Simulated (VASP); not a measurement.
A run of VASP 6.6.1:

Contents of INCAR:

```
SYSTEM = CuAu3
ALGO = Fast
EDIFF = 1E-7
ENCUT = 520
GGA = PE
ISIF = 2
ISMEAR = -1
LASPH = .True.
LCHARG = .False.
LREAL = .False.
LWAVE = .False.
NBANDS = 30
NELM = 100
PREC = Accurate
SIGMA = 0.1
```

Contents of KPOINTS:

```
k-points
0
Gamma
  8 8 8
  0 0 0
```

Contents of POSCAR:

```
CuAu3
1.0
    4.0025710000      0.0000000000      0.0000000000
    0.0000000000      4.0025710000      0.0000000000
    0.0000000000      0.0000000000      4.0025710000
Au Cu
3 1
Direct
    0.0000000000      0.5000000000      0.5000000000
    0.5000000000      0.0000000000      0.5000000000
    0.5000000000      0.5000000000      0.0000000000
    0.0000000000      0.0000000000      0.0000000000
```

Potentials or basis: VASP PAW PBE potentials, release 64 (Au, Cu).

Command:

```sh
$ cat potpaw_PBE.64/Au/POTCAR potpaw_PBE.64/Cu/POTCAR > POTCAR
$ mpirun -np 1 vasp_std > vasp.out
```

Hardware: 1 thread of AMD EPYC 9R45 (Zen 5), with other jobs on the host.

Task: How long does it take, and how much memory?

Result: It took 45 s on 1 thread of AMD EPYC 9R45 (Zen 5) (shared host), peak memory 0.17 GiB. Counts: scf iterations 18, k points 35.
